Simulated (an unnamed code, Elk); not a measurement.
# Field gradients against strain in KCl

```yaml
crystal:
  lattice:
    - [0.00000, 3.15610, 3.15610]
    - [3.15610, 0.00000, 3.15610]
    - [3.15610, 3.15610, 0.00000]
  atoms:
    - { symbol: K, position: [0.00000, 0.00000, 0.00000] }
    - { symbol: Cl, position: [0.50000, 0.50000, 0.50000] }
```

Atoms are numbered in the order listed.

The structure is an experimental refinement, used without relaxation.

These are results of DFT, PBE, all-electron APW+lo, Dirac cores, scalar-relativistic bands in Elk 11.2.3 with local patches, not measurements.

Settings: a Γ-centred 7×7×7 k mesh, Fermi–Dirac smearing of 0.0272 eV, R·Kmax = 8 on the mean sphere radius, lmax = 10, no spin polarisation; local orbitals for empty d or f shells were added to the species files; the unnamed code's LAPW agrees with Elk's plain run of this crystal within 0.15 eV in the gap (where the two part, Elk's levels and gaps are left out).

The strain is applied along the Cartesian axes of the cell as listed (the other components stay zero). Fractional coordinates are held (clamped ions).

The columns are Cartesian components of the electric field gradient at the nuclei, in 10²¹ V/m².

Only quantities that a quadratic follows smoothly over the whole series are listed; rougher ones are left out.

```tsv
εzz	Vzz at K1	Vzz at Cl2
-0.0300	-0.58	-0.37
-0.0100	-0.18	-0.11
0.0000	0.00	0.00
0.0200	0.34	0.17
0.0300	0.49	0.24
```

Task: Fit the series and give the gradient–strain slopes.

Result: Least-squares fits y = p0 + p1 x + p2 x² to the rows give Vzz at K1: p1 = 17.8, p2 = -52; Vzz at Cl2: p1 = 10.1, p2 = -71. The slopes p1 are in 10²¹ V/m² per unit strain, for clamped ions.

Task: One run, at εzz = -0.0200, is withheld. Predict its row.

Result: The fits give -0.38, -0.23; the run gave -0.37, -0.23.

Wall-clock times with 2 atoms in the input: unnamed code, 11 s, on one thread of various AMD EPYC, Arm Neoverse and Intel Xeon processors. The times give a sense of scale. The hosts were shared, so the times are rough. The unnamed code was a development build.
